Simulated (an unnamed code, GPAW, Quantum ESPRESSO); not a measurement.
One calculation of SbAs, 3 ways

```xyz
2
Lattice="2.0327 1.1736 3.7166 -2.0327 1.1736 3.7166 0.0000 -2.3472 3.7166" Properties=species:S:1:pos:R:3 pbc="T T T"
Sb    0.0000    0.0000    8.5954
As    0.0000    0.0000    2.5544
```

The cell is a database's computed one, not the measured one.

Alike in all runs: task band structure; functional LDA; k mesh 8 × 8 × 8; occupations fermi-dirac, width 0.05 eV; no spin polarisation; no spin-orbit coupling. LDA stands for any of its common fits. Pressure is positive in compression and, in plane waves, holds the error of the finite cutoff.

| program and potentials | plane-wave cutoff (eV) | notes | pressure (GPa) |
| --- | --- | --- | --- |
| GPAW, the program's PAW data sets (release 1.2.1) made for this functional | 600 | 10 valence electrons an atom on average | -3.22 |
| Quantum ESPRESSO, PseudoDojo 0.4.1 SR LDA standard | 1143 | 15 valence electrons an atom on average | -3.01 |
| unnamed code, all-electron LAPW, scalar-relativistic | - | - | ? |

Estimate from the other rows what the run with the unnamed code, all-electron LAPW, scalar-relativistic gave.

Pressure -3.03 GPa. The other rows, which needn't bracket it: pressure -3.22 to -3.01.

Wall-clock times with 2 atoms in the input: LDA band structure in the unnamed code, 26 s on one thread of Arm Neoverse V2. Each time covers all that its run computed. The hosts were shared, and the unnamed code was a development build. The version of Quantum ESPRESSO was 7.5.
